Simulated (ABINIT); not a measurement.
CuI:

```
I Cu
1.0
     4.31000    0.00000    0.00000
    -2.15500    3.73257    0.00000
     0.00000    0.00000    7.09000
I Cu
2 2
Direct
  0.66667 0.33333 0.88500
  0.33333 0.66667 0.38500
  0.66667 0.33333 0.50000
  0.33333 0.66667 0.00000
```

Measurements of this composition are mostly on another form, of space group No. 216.

```yaml
Program: ABINIT 10.8.3 (patched build)
Task: single point
Functional: PBE
Potentials_or_basis: JTH PAW PBE v2.0
Cutoff: 707 eV
k_mesh: 7 × 7 × 4
Occupations: fermi-dirac, width 0.05 eV
Spin: no spin polarisation
```

On this cell: pressure 0.0 GPa; largest force 0.163 eV/Å; band gap on the k mesh 1.09 eV, direct.

The same run follows on a disturbed copy (atoms moved at random, drawn with an rms of 0.05 Å):

```xyz
4
Lattice="4.3100 0.0000 0.0000 -2.1550 3.7326 0.0000 0.0000 0.0000 7.0900" Properties=species:S:1:pos:R:3 pbc="T T T"
I     2.1088    1.1915    6.2942
I    -0.0414    2.4915    2.7149
Cu    2.1569    1.2164    3.5243
Cu    0.0158    2.5241    0.0148
```

Problem. What does the disturbed cell give?

Solution. The energy moves by +6.6 meV/atom; pressure 0.2 GPa; largest force 0.468 eV/Å; band gap on the k mesh 1.10 eV, direct.

Forces on the atoms (eV/Å):
```
I    0.132  0.321 -0.314
I    0.115 -0.113 -0.063
Cu  -0.118  0.084  0.232
Cu  -0.128 -0.292  0.146
```

Stress tensor (GPa, compression positive):
```
-0.12 -0.04 -0.22
-0.04  1.26 -0.23
-0.22 -0.23 -0.62
```

Caveats: spin-orbit coupling is left out, which moves the levels of the heavy elements.

Run times: of two timed runs behind this (PBE single point; inputs of 4 atoms), the shorter took 3.2 min of wall time and the longer 16 min, on one thread of Arm Neoverse V1. Launch command: `abinit run.abi > log 2>&1`. The hosts were shared with other jobs, which can slow a run.
